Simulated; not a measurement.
# CuI (P6_3mc): reference runs

How does CuI come out in PBEsol? The cell is run as given.

Everything below comes from runs of the program. Logs are shortened: lines on timing, memory, paths and dates and some standing lists are left out, and cuts for length are marked.

### 1 Starting point

It takes space group P6_3mc (No. 186, hexagonal). Conventional cell: a = 4.310 Å, b = 4.310 Å, c = 7.090 Å, α = 90.00°, β = 90.00°, γ = 120.00°. I (site symmetry 3m) is surrounded by 4 Cu at 2.62 to 2.73 Å. Cu (site symmetry 3m) has 4 I at 2.62 to 2.73 Å as nearest neighbours.

Measurements of this composition are mostly on another form, of space group No. 216.

### 2 Single point, PBEsol

File input.yaml:

```yaml
crystal:
  lattice:
    - [4.31, 0.0, 0.0]
    - [-2.155, 3.7325694903, 0.0]
    - [0.0, 0.0, 7.09]
  atoms:
    - { symbol: I, position: [0.6666666667, 0.3333333333, 0.885] }
    - { symbol: I, position: [0.3333333333, 0.6666666667, 0.385] }
    - { symbol: Cu, position: [0.6666666667, 0.3333333333, 0.5] }
    - { symbol: Cu, position: [0.3333333333, 0.6666666667, 0.0] }
kpoints:
  mp_grid: { grid: [7, 7, 4] }
scf:
  occupations: { method: fermi_dirac, width: 0.05 }
hamiltonian:
  xc: pbesol
  pseudopotentials: { kind: all_electron, lapw: { basis_error: 0.001 } }
output:
  forces: true
  stress: true
  eigenvalues: true
  populations: true
```

Potentials or basis: all-electron LAPW, scalar-relativistic.

Started as:

```console
> dft run input.yaml --threads 2 --pin off --max-ram 8192MiB --backend cpu --events-out ev --progress --plain --runs-dir out
```

The program printed:

```text
Warning: RAYON_NUM_THREADS=2 ignored (pool sized by the plan → 2); use --threads N
I: projections on atomic orbitals take those of the free atom 1s2 2s2 2p6 3s2 3p6 3d10 4s2 4p6 4d10 5s2 5p5, of charge +0.00 (hamiltonian.pseudopotentials.projection_atoms)
Cu: projections on atomic orbitals take those of the free atom 1s2 2s2 2p6 3s2 3p6 3d10 4s1, of charge +0.00 (hamiltonian.pseudopotentials.projection_atoms)
LAPW: plane waves up to 8.643 Å⁻¹, error target 1.0e-3 eV per atom; small_component_spin mean_spin; Cu in spheres of 1.297 Å, 19 of its electrons in bands, Dirac shells []; I in spheres of 1.321 Å, 25 of its electrons in bands, Dirac shells [] (how accurate: hamiltonian.pseudopotentials.lapw.basis_error, Limitations)
Engine: dft, aarch64-unknown-linux-gnu
Pseudopotentials: kind: all_electron
Pseudopotential: I, LAPW, valence charge 25, lapw/all_electron/scalar/gaussian/I, Koelling and Harmon's equation, gaussian nucleus
Pseudopotential: Cu, LAPW, valence charge 19, lapw/all_electron/scalar/gaussian/Cu, Koelling and Harmon's equation, gaussian nucleus
Functional definition: PBEsol
  exchange = pbesol_x
  correlation = pbesol_c
Crystal: 4 atoms, lattice volume = 114.059 Å³
Basis set: ecut = 284.5933141174015 eV, 1237 PW (Γ), exchange–correlation at level 2
Bands: 53, of which v1, the nominal top of the filled ones, is band 44 counted from 1 (43 counted from 0)
Symmetry: 12 space group operations
Space group: P63mc (ITA 186), of the structure as read, at distance tolerance 4.8e-5 Å
k-points: 24 of 196 (time reversal used)
Non-local potential: I, projectors of the file, none
Non-local potential: Cu, projectors of the file, none
Initial density: superposition of atomic densities (chi_scale 0.1, normalization cell, long waves kept (reshape's long-wave potential 0.00 eV rms))
Initial wavefunctions: plane waves of lowest kinetic energy (no species holds an atomic orbital)
Functional: x = pbesol(κ = 0.804, μ = 0.12345679012345678), c = pbesol(β = 0.046)
iter 1 solved again at ethr=3.35e-4 eV; its pass at ethr=1.00e-1 eV (dr2=2.95e-1 eV) is discarded
SCF iter   1: F=—  HF=-477119.203934 eV  |F-HF|=—  |Δ(HF+E_count)|=         —  Δρ=1.68e-2  dr2=2.97e-1  ethr=3.35e-4  ⟨swp⟩=2.7  Hψ=8506  notcnv=0
preconditioner: auto → Resta (q_TF=auto, 2.613 Å⁻¹)  ε∞=6.8  [insulator: Δε(μ)=0.299 eV  Ē_g=8.668 eV  σ=0.050 eV  W_gap=0.89  n_scr=34 (ndim 8)  ℏωp=20.9 eV  f_vac=0.217  D(μ)=0.03/eV (n_scr^D=0)  ε∞_Penn≈6.8]
SCF iter   2: F=—  HF=-477119.913045 eV  |F-HF|=—  |Δ(HF+E_count)|=   7.09e-1  Δρ=1.21e-2  dr2=2.93e-1  ethr=3.35e-4  ⟨swp⟩=3.0  Hψ=4336  notcnv=0
SCF iter   3: F=—  HF=-477118.823757 eV  |F-HF|=—  |Δ(HF+E_count)|=    1.09e0  Δρ=7.16e-3  dr2=7.37e-2  ethr=3.33e-4  ⟨swp⟩=3.0  Hψ=4082  notcnv=0
SCF iter   4: F=—  HF=-477118.717602 eV  |F-HF|=—  |Δ(HF+E_count)|=   1.06e-1  Δρ=3.19e-3  dr2=1.15e-2  ethr=8.38e-5  ⟨swp⟩=3.0  Hψ=4103  notcnv=0
iter 5 solved again at ethr=9.90e-7 eV; its pass at ethr=1.31e-5 eV (dr2=8.71e-4 eV) is discarded
SCF iter   5: F=—  HF=-477118.708525 eV  |F-HF|=—  |Δ(HF+E_count)|=         —  Δρ=7.56e-4  dr2=8.68e-4  ethr=9.90e-7  ⟨swp⟩=2.0  Hψ=6242  notcnv=0
the basis was enlarged: its passes take 234.7 KiB over the memory plan, 2 of 2 planned eigensolver slots
SCF iter   6: F=—  HF=-477118.708332 eV  |F-HF|=—  |Δ(HF+E_count)|=   1.93e-4  Δρ=2.43e-4  dr2=1.58e-4  ethr=9.86e-7  ⟨swp⟩=2.7  Hψ=3680  notcnv=0
SCF iter   7: F=—  HF=-477118.708443 eV  |F-HF|=—  |Δ(HF+E_count)|=   1.11e-4  Δρ=1.54e-4  dr2=5.52e-5  ethr=1.79e-7  ⟨swp⟩=3.0  Hψ=3722  notcnv=0
SCF iter   8: F=—  HF=-477118.708485 eV  |F-HF|=—  |Δ(HF+E_count)|=   4.25e-5  Δρ=4.68e-5  dr2=5.52e-6  ethr=6.28e-8  ⟨swp⟩=3.0  Hψ=3898  notcnv=0
SCF iter   9: F=—  HF=-477118.708491 eV  |F-HF|=—  |Δ(HF+E_count)|=   5.44e-6  Δρ=1.30e-5  dr2=3.07e-7  ethr=6.27e-9  ⟨swp⟩=3.0  Hψ=4010  notcnv=0
SCF iter  10: F=—  HF=-477118.708491 eV  |F-HF|=—  |Δ(HF+E_count)|=   3.57e-7  Δρ=3.12e-6  dr2=1.55e-8  ethr=3.49e-10  ⟨swp⟩=3.0  Hψ=3999  notcnv=0
SCF iter  11: F=-477118.708491 eV  HF=-477118.708491 eV  |F-HF|=1.70e-8  |Δ(HF+E_count)|=   4.31e-9  Δρ=1.14e-6  dr2=2.72e-9  ethr=1.76e-11  ⟨swp⟩=3.0  Hψ=3968  notcnv=0
SCF 1 converged in 11 iterations: F = -477118.708491 eV  dr2 = 2.72e-9
SCF converged after 11 iterations
Free energy (F): -477118.708491 eV
Harris-Foulkes:  -477118.708491 eV  (|F-HF|=1.70e-8)
Internal energy: -477118.708490 eV  (E = F + TS)
E sigma→0 (E₀):  -477118.708491 eV
Entropy (-TS):   -0.000001 eV (-0.000 meV/atom)
Fermi energy:    9.326971 eV
--- Per-component energies (eV) ---
  E_band       = -3715.361951
  E_kinetic    = 501210.363932
  E_xc         = -13325.059084
  E_electrostatic = -965004.013337  (all electrons and nuclei)
  E_smearing   = -0.000001  (= −TS)
  E_closure    = 0.000000  (closes the sum)
  E_atoms      = -477106.223302  (free atoms, spherical and without spin; not in F)
  Σ components = -477118.708491   (vs F -477118.708491, Δ=0.00e0)
  Basis errors (estimates in eV, not in F): energy 4.4e-4 per atom: plane waves 4.0e-4 (2.4e-4 summed), levels above the bands 1.6e-64, relativity 4.0e-9, radial functions 3.4e-5, core shells 1.0e-8; eigenvalues (radial functions only) 9.5e-7; not estimated: angular momenta, meshes, grids; target (lapw.basis_error) 1.0e-3; muffin-tin radii Cu 1.297 Å, I 1.321 Å
--- Forces (eV/Å), atoms counted from 1 ---
  atom   1  I      0.00000000    -0.00000000    -0.12589996
  atom   2  I      0.00000000     0.00000000    -0.12589996
  atom   3  Cu     0.00000000    -0.00000000     0.12589779
  atom   4  Cu     0.00000000     0.00000000     0.12589779
  max |Σ_I F_I| component: 4.34e-6 eV/Å
--- Stress (GPa, compression-positive) ---
       -2.969587       0.000000       0.000000
       -0.000000      -2.969587      -0.000000
        0.000000       0.000000      -3.643439
  P = ⅓ Tr σ = -3.1942 GPa (-31.942 kbar)
--- Band table (eV; the first three rows and the last of 24) ---
  k-point 0: bands = ["-166.8623", "-166.8623", "-113.9282", "-113.9282", "-113.9282", "-113.9282", "-113.9215", "-113.9215", "-102.3239", "-102.3239", "-59.8970", "-59.8970", "-59.8970", "-59.8970", "-59.8809", "-59.8809", "-36.8420", "-36.8420", "-36.8420", "-36.8420", "-36.8330", "-36.8330", "-36.8324", "-36.8324", "-36.8321", "-36.8321", "-5.1514", "-4.6464", "3.4015", "5.1403", "5.1403", "5.1897", "5.1897", "5.3652", "6.9491", "6.9491", "7.0559", "7.0559", "7.1116", "8.2002", "8.2002", "8.6391", "8.8028", "8.8028", "9.7962", "10.6154", "13.6222", "13.6222", "13.7731", "14.6950", "14.6950", "16.3536", "16.7277"]
  k-point 1: bands = ["-166.8623", "-166.8623", "-113.9282", "-113.9282", "-113.9282", "-113.9282", "-113.9215", "-113.9215", "-102.3239", "-102.3239", "-59.8970", "-59.8970", "-59.8970", "-59.8970", "-59.8809", "-59.8809", "-36.8420", "-36.8420", "-36.8420", "-36.8420", "-36.8330", "-36.8330", "-36.8323", "-36.8323", "-36.8321", "-36.8321", "-5.0844", "-4.7282", "3.6586", "5.0385", "5.1453", "5.1453", "5.1802", "5.1802", "6.9691", "6.9691", "7.0454", "7.0454", "7.2333", "8.1078", "8.2778", "8.2778", "8.7036", "8.7036", "10.5381", "10.7218", "13.4671", "13.7046", "13.7046", "14.4331", "14.4331", "15.4562", "16.8402"]
  k-point 2: bands = ["-166.8623", "-166.8623", "-113.9282", "-113.9282", "-113.9282", "-113.9282", "-113.9215", "-113.9215", "-102.3239", "-102.3239", "-59.8970", "-59.8970", "-59.8970", "-59.8970", "-59.8809", "-59.8809", "-36.8420", "-36.8420", "-36.8420", "-36.8420", "-36.8330", "-36.8330", "-36.8322", "-36.8322", "-36.8322", "-36.8322", "-4.9136", "-4.9136", "4.3134", "4.3134", "5.1605", "5.1605", "5.1605", "5.1605", "7.0119", "7.0119", "7.0119", "7.0119", "7.5707", "7.5707", "8.4800", "8.4800", "8.4800", "8.4800", "10.9309", "10.9309", "13.9902", "13.9902", "13.9906", "13.9906", "13.9906", "13.9906", "17.3906"]
  k-point 23: bands = ["-166.8623", "-166.8623", "-113.9282", "-113.9282", "-113.9282", "-113.9282", "-113.9215", "-113.9215", "-102.3239", "-102.3239", "-59.8970", "-59.8970", "-59.8970", "-59.8970", "-59.8809", "-59.8809", "-36.8419", "-36.8419", "-36.8418", "-36.8418", "-36.8328", "-36.8328", "-36.8322", "-36.8322", "-36.8322", "-36.8322", "-4.5024", "-4.5024", "3.5024", "3.5024", "4.5227", "4.5227", "5.3471", "5.3471", "6.9032", "6.9032", "7.0590", "7.0590", "7.1621", "7.1621", "7.3449", "7.3449", "7.7631", "7.7631", "11.9522", "11.9522", "13.8032", "13.8032", "14.3658", "14.3658", "15.7927", "15.7927", "17.7108"]
--- Löwdin populations: 4 sites ---
  site symbol       q [e]
     0      I     53.2700
     1      I     53.2700
     2     Cu     28.5564
     3     Cu     28.5564
  spilling = 0.002118 (of n_electrons = 164.000000)
```

populations.tsv:

```text
# site	symbol	l	j	q
# orbitals = lowdin
# n_electrons = 164.000000
# spilling = 0.002118
# projection_atom_I: 1s2 2s2 2p6 3s2 3p6 3d10 4s2 4p6 4d10 5s2 5p5
# projection_atom_Cu: 1s2 2s2 2p6 3s2 3p6 3d10 4s1
0	I	0_1S	-	1.999999
0	I	0_2S	-	1.999982
0	I	0_3S	-	1.999735
0	I	0_4S	-	1.996757
0	I	0_5S	-	1.895145
0	I	1_2P	-	6.000000
0	I	1_3P	-	5.999985
0	I	1_4P	-	5.998965
0	I	1_5P	-	5.379915
0	I	2_3D	-	9.999998
0	I	2_4D	-	9.999490
1	I	0_1S	-	1.999999
1	I	0_2S	-	1.999982
1	I	0_3S	-	1.999735
1	I	0_4S	-	1.996757
1	I	0_5S	-	1.895145
1	I	1_2P	-	6.000000
1	I	1_3P	-	5.999985
1	I	1_4P	-	5.998965
1	I	1_5P	-	5.379915
1	I	2_3D	-	9.999998
1	I	2_4D	-	9.999490
2	Cu	0_1S	-	1.999997
2	Cu	0_2S	-	1.999853
2	Cu	0_3S	-	1.996058
2	Cu	0_4S	-	0.643792
2	Cu	1_2P	-	5.999998
2	Cu	1_3P	-	5.999770
2	Cu	2_3D	-	9.916917
3	Cu	0_1S	-	1.999997
3	Cu	0_2S	-	1.999853
3	Cu	0_3S	-	1.996058
3	Cu	0_4S	-	0.643792
3	Cu	1_2P	-	5.999998
3	Cu	1_3P	-	5.999770
3	Cu	2_3D	-	9.916917
```

It took 50 s on 2 threads of Arm Neoverse V1, shared host; peak memory 0.44 GiB.

What came out:

```
Free energy            : -477118.7085 eV
Pressure               : -3.2 GPa
Largest force          : 0.126 eV/Å
Band gap on the k mesh : 0.99 eV, direct
Loewdin charges        : I -0.27; Cu +0.44 e
```

Forces in eV/Å, atoms in the order of the input:
```
I    0.000  0.000 -0.126
I    0.000  0.000 -0.126
Cu   0.000  0.000  0.126
Cu   0.000  0.000  0.126
```

Caveat: the atomic charges don't sum to the cell's charge; spin-orbit coupling is left out, which moves the levels of the heavy elements. PBEsol gaps usually lie below the measured ones, often by a third to a half.
